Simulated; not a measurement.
Structure: CsCl (Fm-3m) from a database of computed structures, at its r2SCAN minimum. It is cubic, Fm-3m (No. 225); a = 7.004 Å in the conventional setting, 42.95 Å³ an atom. Cs is surrounded by 6 Cl at 3.50 Å; Cl is surrounded by 6 Cs at 3.50 Å.

5 runs of a PAW code on this cell differ in the functional (and in the settings that go with it). Levels are in eV from each run's valence top; v1 is the last filled band, c1 the first empty one.

Run A, mean stress -1.7 GPa (compression positive):
```
point     v5     v3     v1    c1    c2    c3
    Γ  -5.60  -0.02  -0.02  4.49  6.81  6.81
    X  -5.78  -0.01   0.00  5.21  7.07  8.72
    U  -5.76  -0.28  -0.03  5.91  7.61  7.84
```

Run B, mean stress +0.2 GPa (compression positive):
```
point     v5     v3     v1    c1     c2     c3
    Γ  -5.83  -0.03  -0.03  6.91   9.14   9.14
    X  -6.01   0.00   0.00  7.51   9.50  11.19
    U  -5.98  -0.27  -0.02  8.23  10.01  10.27
```

Run C, mean stress +0.4 GPa (compression positive):
```
point     v5     v3     v1    c1    c2    c3
    Γ  -5.65  -0.02  -0.02  4.93  7.03  7.03
    X  -5.82  -0.01   0.00  5.52  7.36  8.93
    U  -5.79  -0.26  -0.03  6.21  7.92  8.08
```

Run D, mean stress 0.0 GPa (compression positive):
```
point     v5     v3     v1    c1     c2     c3
    Γ  -5.93  -0.04  -0.04  8.25  10.55  10.55
    X  -6.13  -0.01   0.00  8.85  10.94  12.61
    U  -6.09  -0.29  -0.02  9.59  11.40  11.73
```

Run E, mean stress 0.0 GPa (compression positive):
```
point     v5     v3     v1    c1    c2    c3
    Γ  -5.77  -0.02  -0.02  5.49  7.58  7.58
    X  -5.93  -0.01   0.00  5.91  8.11  9.58
    U  -5.91  -0.25  -0.02  6.63  8.37  8.83
```

Question: Match the runs to LDA, PBE, r2SCAN, DDH-PBE0, PBE0.

Answer: A is LDA, B is PBE0, C is PBE, D is DDH-PBE0, E is r2SCAN. In order of the gap: LDA 4.49, PBE 4.93, r2SCAN 5.49, PBE0 6.91, DDH-PBE0 8.25 eV.

Spin-unpolarised throughout; all numbers are computed.

Spin-orbit coupling is left out.

The program warns that its thresholds are loose for a hybrid's stress.

The meshes of the hybrids are coarse, so their gaps aren't converged to the digits shown.

Run times: 8 timed runs behind this (inputs of 2 atoms) took 0.95 to 42 s of wall time each (median 4 s), on 2 threads of Arm Neoverse V1. Among them: LDA single point, 0.95 s; PBE band structure, 1.6 s; PBE relaxation, 2.6 s; r2SCAN single point, 2.6 s; r2SCAN relaxation, 7.4 s; PBE0 single point, 35 s. Launch command: `dft run input.yaml --threads 2 --pin off --max-ram 2211MiB --backend cpu --events-out ev --progress --plain --runs-dir out`. This isn't a like-for-like benchmark. The hosts were shared, and the program was a development build.
